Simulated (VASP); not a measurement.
Write the native input for VASP 6.6.1 that does the following.

* Task: relaxation of cell and atoms
* Functional: PBEsol
* Potentials or basis: VASP PAW PBE potentials, release 64 (Ag, O)
* Cutoff: 600 eV
* k mesh: 6 × 6 × 4
* Occupations: gaussian, width 0.1 eV
* Spin: no spin polarisation
* Further INCAR settings: ALGO = Normal; EDIFF = 1e-07; IBRION = 2; EDIFFG = -0.005; NSW = 90; ISIF = 3

The structure of AgO lies in POSCAR:

```
AgO
1.0
    2.3755907500     -2.1783877000      0.0000000000
    2.3755907500      2.1783877000      0.0000000000
   -0.0628070800      0.0000000000      5.5756648500
Ag O
2 2
Direct
    0.0000000000      0.5000000000      0.5000000000
    0.5000000000      0.0000000000      0.0000000000
    0.0035848100      0.9964151900      0.2500000000
    0.9964151900      0.0035848100      0.7500000000
```

The cell comes from a database or a generator and needn't be the stable form of this composition.

The input as run:

INCAR

```
PREC = Accurate
ENCUT = 600
EDIFF = 1E-7
ISMEAR = 0
SIGMA = 0.1
LREAL = F
LASPH = T
NELM = 100
ALGO = Normal
ISIF = 3
LWAVE = F
LCHARG = F
GGA = PS
IBRION = 2
NSW = 90
EDIFFG = -0.005
```

KPOINTS

```
regular mesh
0
Gamma
  6 6 4
```

Potentials or basis: VASP PAW PBE potentials, release 64 (Ag, O).

The run is started by

```bash
$ cat potpaw_PBE.64/Ag/POTCAR potpaw_PBE.64/O/POTCAR > POTCAR
$ mpirun -np 1 vasp_std > vasp.out
```

Results of the run:

- Relaxed volume: 14.22 Å³/atom
- Relaxed cell: a = 3.216 Å, b = 3.216 Å, c = 5.501 Å, α = 89.96°, β = 89.96°, γ = 89.76°
- Space group after relaxing (to 0.05 Å): P4_2/mmc (No. 131)
- Energy gained by relaxing: 3.2 meV/atom
- Ionic steps: 19
- Pressure after relaxing: 0.0 GPa
- Band gap on the k mesh: none (metal or under the smearing width)

Caveat: the PAW data sets were made with another functional, which shifts forces and pressure a little.

Run time: 9.7 min on 1 thread of Intel(R) Xeon(R) 6975P-C (Granite Rapids) (shared host), peak memory 0.23 GiB.
